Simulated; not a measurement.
Input and command of a plane-wave DFT calculation:

```yaml
crystal:
  lattice:
    - [4.4574732191, 0.0, 0.0]
    - [0.0, 4.4574732191, 0.0]
    - [0.0, 0.0, 7.388538248]
  atoms:
    - { symbol: Ba, position: [0.5, 0.0, 0.1918771213] }
    - { symbol: Ba, position: [0.0, 0.5, 0.8081228787] }
    - { symbol: Br, position: [0.5, 0.0, 0.6481918947] }
    - { symbol: Br, position: [0.0, 0.5, 0.3518081053] }
    - { symbol: F, position: [0.0, 0.0, 0.0] }
    - { symbol: F, position: [0.5, 0.5, 0.0] }
basis:
  ecutwfc: 420
kpoints:
  mp_grid: { grid: [6, 6, 4] }
hamiltonian:
  xc: pbesol
scf:
  occupations: { method: gaussian, width: 0.05 }
output:
  forces: true
  stress: true
  eigenvalues: true
```

```bash
dft run input.yaml --threads 2 --pin off --max-ram 5120MiB --backend cpu --events-out ev --progress --plain --runs-dir out
```

Processor: Intel(R) Xeon(R) Platinum 8375C CPU @ 2.90GHz (Ice Lake), 2 threads, on a host shared with other jobs.

Q: Estimate time, memory and problem size.

A: About 3.5 s on 2 threads of Intel(R) Xeon(R) Platinum 8375C CPU @ 2.90GHz (Ice Lake), on a shared host, peak memory 0.52 GiB. It solves 30 bands at 30 k points (the mesh reduced by the symmetry that the task leaves, which can be less than the crystal's) with about 2905 plane waves, in 7 SCF iterations.
